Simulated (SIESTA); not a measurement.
Write the native input for SIESTA 5.4.2 that does the following.

- Task: relaxation of the atoms
- Functional: WC
- Potentials or basis: PseudoDojo 0.5 standard (PBE files)
- Basis: TZP (energy shift 0.005 Ry)
- Grid cutoff: 800 Ry
- Energy shift: 0.005 Ry
- k mesh: 12 × 12 × 12
- Occupations: fermi-dirac, width 0.05 eV
- Spin: no spin polarisation
- optimiser: FIRE
- force tolerance: 0.01 eV/Å

The system is TiH2.

```
Ti H
1.0
    -1.59650    1.59650    2.13350
     1.59650   -1.59650    2.13350
     1.59650    1.59650   -2.13350
Ti H
1 2
Direct
  0.00000 0.00000 0.00000
  0.25000 0.75000 0.50000
  0.75000 0.25000 0.50000
```

The input as run:

TiH2.fdf

```
SystemName                      TiH2
SystemLabel                     TiH2
NumberOfSpecies                 2
NumberOfAtoms                   3
%block ChemicalSpeciesLabel
  1  22 Ti
  2   1 H
%endblock ChemicalSpeciesLabel

LatticeConstant                 1.0 Ang
%block LatticeVectors
    -1.5965000000     1.5965000000     2.1335000000
     1.5965000000    -1.5965000000     2.1335000000
     1.5965000000     1.5965000000    -2.1335000000
%endblock LatticeVectors
AtomicCoordinatesFormat         Fractional
%block AtomicCoordinatesAndAtomicSpecies
     0.0000000000     0.0000000000     0.0000000000  1  Ti
     0.2500000000     0.7500000000     0.5000000000  2  H
     0.7500000000     0.2500000000     0.5000000000  2  H
%endblock AtomicCoordinatesAndAtomicSpecies

%block kgrid.MonkhorstPack
   12   0   0  0.0
    0  12   0  0.0
    0   0  12  0.0
%endblock kgrid.MonkhorstPack
XC.Functional                   GGA
XC.Authors                      WC
PAO.BasisSize                   TZP
PAO.EnergyShift                 0.005 Ry
Mesh.Cutoff                     800 Ry
OccupationFunction              FD
ElectronicTemperature           0.05 eV
MaxSCFIterations                120
SCF.MustConverge                false
SCF.Mixer.Method                Pulay
SCF.Mixer.Weight                0.25
SCF.Mixer.History               8
SCF.DM.Tolerance                5.0e-05
SCF.H.Tolerance                 1.0e-03 eV
WriteForces                     true
Charge.Mulliken                 end
MD.TypeOfRun                    FIRE
MD.Steps                        40
MD.MaxForceTol                  0.01 eV/Ang
MD.MaxDispl                     0.1 Ang
WriteCoorStep                   true
AtomCoorFormatOut               Fractional
```

Potentials or basis: PseudoDojo 0.5 standard (PBE files), TZP (energy shift 0.005 Ry).

Run with:

```sh
$ siesta TiH2.fdf > TiH2.out 2>&1
```

Results of the run:

| Item | Value |
| --- | --- |
| Pressure after relaxing | -6.4 GPa |
| Band gap on the k mesh | none (metal or under the smearing width) |

Caveat: the relaxation stopped at its first step, so nothing moved; semicore shells carry a single zeta, which can move pressures by several GPa and volumes by a few percent; the potentials were made for another functional, which shifts forces and pressure; the basis of atomic orbitals isn't converged, which shifts pressures, moduli and gaps.

Wall time 77 s on 1 thread of Arm Neoverse V1, on a shared host, peak memory 0.26 GiB.
